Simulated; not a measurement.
CaF2:

```
Ca F
1.0
     3.74957    0.00000    0.00000
     0.00000    3.74957    0.00000
     0.00000    0.00000    3.02289
Ca F
1 2
Direct
  0.00000 0.00000 0.50000
  0.50000 0.00000 0.00000
  0.00000 0.50000 0.00000
```

The cell comes from a database or a generator and needn't be the stable form of this composition.

Base run:

- Program: an electronic-structure code
- Functional: PBE
- Potentials or basis: built-in PAW
- Cutoff: 420 eV (not typed: the program's choice for these potentials)
- k mesh: 7 × 7 × 9
- Occupations: fermi-dirac, width 0.05 eV
- Spin: no spin polarisation

Its results: band gap on the k mesh 5.21 eV, indirect (least direct gap 5.75 eV); pressure -0.2 GPa.

Problem. After a change of settings the same cell gave: band gap on the k mesh 5.10 eV, indirect (least direct gap 5.64 eV); pressure -3.9 GPa. Which change was it?
A. functional from PBE to PBE0; k mesh from 7 × 7 × 9 to 4 × 4 × 6
B. functional from PBE to LDA
C. functional from PBE to r2SCAN; cutoff from 420 eV (not typed: the program's choice for these potentials) to 500 eV (not typed: the program's choice for these potentials)
D. functional from PBE to PBEsol

Solution. D.

PBEsol binds more tightly than PBE, so the same cell stands under less pressure.

Caveats: the k mesh misses the band edges, so the gap on the mesh is wider than the one along the path; the PAW data sets come from PBE, with cores solved anew for the run's functional, which leaves a small shift of forces and pressure (some runs).

Wall times with 3 atoms in the input: PBEsol band structure, 4.8 s on one thread; PBE band structure, 5 s on one thread; LDA band structure, 5.8 s on one thread; r2SCAN band structure, 8.3 s on one thread; PBE0 band structure, 2.1 min on 2 threads. They ran on Intel Xeon at 2.3 GHz or Intel Xeon at 2.7 GHz. This isn't a like-for-like benchmark. The hosts were shared, so the times are rough. The program was a development build.
